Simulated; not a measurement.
**Where the states of SrHg lie**

```
CELL_PARAMETERS angstrom
3.95500 0.00000 0.00000
0.00000 3.95500 0.00000
0.00000 0.00000 3.95500
ATOMIC_POSITIONS crystal
Sr 0.50000 0.50000 0.50000
Hg 0.00000 0.00000 0.00000
```

The conventional cell has a = 3.955 Å, b = 3.955 Å, c = 3.955 Å, α = 90.00°, β = 90.00°, γ = 90.00°. Around Sr (atom 1) lie 8 Hg at 3.43 Å. Hg (atom 2) has 8 Sr at 3.43 Å as nearest neighbours.

The cell is COD entry 1523313, as deposited and not checked against the literature; nothing was relaxed.

No spin–orbit coupling, which matters for the heavy atoms here.

Computed with an electronic-structure code, DFT, PBEsol, all-electron LAPW, scalar-relativistic.

Numerical set-up: a Γ-centred 8×8×8 k mesh, Fermi–Dirac smearing of 0.08 eV, basis error target 1 meV/atom, no spin polarisation.

States per eV and cell, averaged over 0.6 eV, from -7.6 to 3.6 eV, with energies (bin centres) from the Fermi level; empty bins are left out. The partial columns, the largest 3 alone, are projections on Löwdin-orthogonalised atomic shells (those that the program's projection atoms carry: the occupied ones and, for some elements, an empty d or f shell; other empty shells have no column), summed over atoms of an element. Weights on diffuse s and p shells depend on that basis and aren't pure angular character.

```
E (eV)  total  Hg 5d  Hg 6s  Sr 5s
  -7.4   7.45   7.34   0.04   0.05
  -6.8   9.25   9.14   0.05   0.03
  -6.2   0.24   0.01   0.12   0.11
  -5.6   0.45   0.01   0.27   0.15
  -5.0   0.94   0.03   0.72   0.16
  -4.4   1.26   0.04   1.11   0.06
  -3.8   0.33   0.00   0.29   0.01
  -3.2   0.08   0.00   0.07   0.00
  -2.6   0.01   0.00   0.00   0.00
  -2.0   0.18   0.00   0.01   0.15
  -1.4   0.50   0.01   0.05   0.35
  -0.8   1.49   0.01   0.08   0.68
  -0.2   1.37   0.01   0.08   0.30
   0.4   1.21   0.00   0.04   0.07
   1.0   1.19   0.00   0.02   0.03
   1.6   1.22   0.00   0.03   0.10
   2.2   2.83   0.01   0.06   0.21
   2.8   2.21   0.00   0.02   0.08
   3.4   0.98   0.00   0.01   0.07
```

Question: Where is the centre of the filled Hg 5d states between -14 eV and the top of the filled states?

Answer: -7.05 eV from the Fermi level.

Run time: the run behind this (2 atoms in its input) took 27 s of wall time on one thread of Arm Neoverse V2, with a peak memory of 0.32 GiB. Launch command: `dft run input.yaml --threads 1 --pin off --max-ram 3072MiB --backend cpu --events-out ev --progress --plain --runs-dir out`. The host was shared with other jobs. The program was a development build.
